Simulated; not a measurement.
The system is Ti3Sn.

```
Sn Ti
1.0
     4.15693    0.00000    0.00000
     0.00000    4.15693    0.00000
     0.00000    0.00000    4.15693
Sn Ti
1 3
Direct
  0.00000 0.00000 0.00000
  0.00000 0.50000 0.50000
  0.50000 0.00000 0.50000
  0.50000 0.50000 0.00000
```

Measurements of this composition are mostly on another form, of space group No. 194.

Base run:

* Program: an electronic-structure code
* Functional: PBEsol
* Potentials or basis: all-electron LAPW, scalar-relativistic
* Cutoff: 203 eV (chosen from the basis error)
* Basis error allowed: 0.002 eV/atom
* k mesh: 7 × 7 × 7
* Occupations: fermi-dirac, width 0.05 eV
* Spin: no spin polarisation

Its results: pressure -3.7 GPa.

The run is repeated on the same cell with these changes: functional from PBEsol to LDA. What comes out?

Pressure -7.6 GPa.

LDA binds more tightly than PBEsol, so the same cell stands under less pressure.

Wall times with 4 atoms in the input: LDA band structure, 8 s; PBEsol band structure, 8.3 s. They ran on 2 threads of Arm Neoverse V2. This isn't a like-for-like benchmark. The hosts were shared, so the times are rough. The program was a development build.
